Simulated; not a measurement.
Point defect: Si on a Zr site in ZrS₂

These are results of DFT PBE, scalar-relativistic, plane waves, PAW, not measurements. Run with 420 eV cutoff, 2×2×2 k-mesh, shifted by half a step, Gaussian smearing of 0.01 eV, collinear spin in charge +1, -1 alone.

Host crystal, relaxed:

```xyz
3
Lattice="3.6852 0.0000 0.0000 -1.8426 3.1915 0.0000 0.0000 0.0000 6.7579" Properties=species:S:1:pos:R:3 pbc="T T T"
Zr    0.0000    0.0000    0.0000
S     1.8426    1.0638    5.3096
S     0.0000    2.1277    1.4483
```

Supercell of 27 atoms, rows in host cell vectors: 2 1 1; -1 1 1; -1 -2 1. Atoms relax at the host's cell from a start displaced at random by 0.05 Å near the defect, so other minima may exist. The cell is small, so energies carry finite-size errors of tenths of an eV. The host's Kohn–Sham gap is 1.14 eV. Atoms are taken from and returned to the elements' standard states. Charged cells are corrected for image charges with the computed static dielectric tensor (mean 36.6) and aligned with the host's potential at far atoms (alignment terms reach 0.43 eV; the program doubts the alignment in some charges, where it is up to 0.43 eV). No band-filling term is added, and the Fermi level counts from the host's valence band top.

Starting moments were lost in some runs.

Defect: Si on a Zr site at (0.000, 0.000, 0.000) of the host cell.

Question: What is the formation energy of the neutral defect?

Answer: 3.99 eV.

Question: Does the neutral defect carry a moment, and how do its surroundings relax?

Answer: The neutral run had no spin polarisation, so a moment wasn't tested. The nearest neighbours before are 6 S at 2.57 Å; after relaxation the atoms near the site are 5 S at 2.36 Å, 1 S at 2.37 Å; the largest move is 0.21 Å.

Question: Charges +1, 0, -1 were computed. Which is stable where in the gap?

Answer: Among the charges computed the stable one is 0 at the valence band top, changing to -1 at 0.93 eV. In charge +1 the extra carrier would gain by moving to a band edge of the host, so it isn't bound in the gap. In charge +1, -1 the cell has partly filled bands: a level of the defect may be part filled, the carrier may sit in the host's bands, or levels may cross between the k points, so transitions that involve it are doubtful. Levels between neighbouring charges: (+1/0) -0.02 eV, (0/-1) 0.93 eV.

Cost: 7 of the runs behind this (inputs of 2 to 32 atoms) took 1.4 s to 2.6 min of wall time each (median 25 s), on 1 to 10 threads of various Arm Neoverse and Intel Xeon processors (where recorded). Of these: PBE single point, 9.1 s on 4 threads; PBE relaxation (3 runs), 55 s to 2.6 min each on 4 threads. Launch command of the longest: `dft run input.yaml --threads 4 --pin off --max-ram 10240MiB --backend cpu --events-out ev --progress --plain --runs-dir out`. Each time covers all that its run computed. Some machines were shared, and the program was a development build.
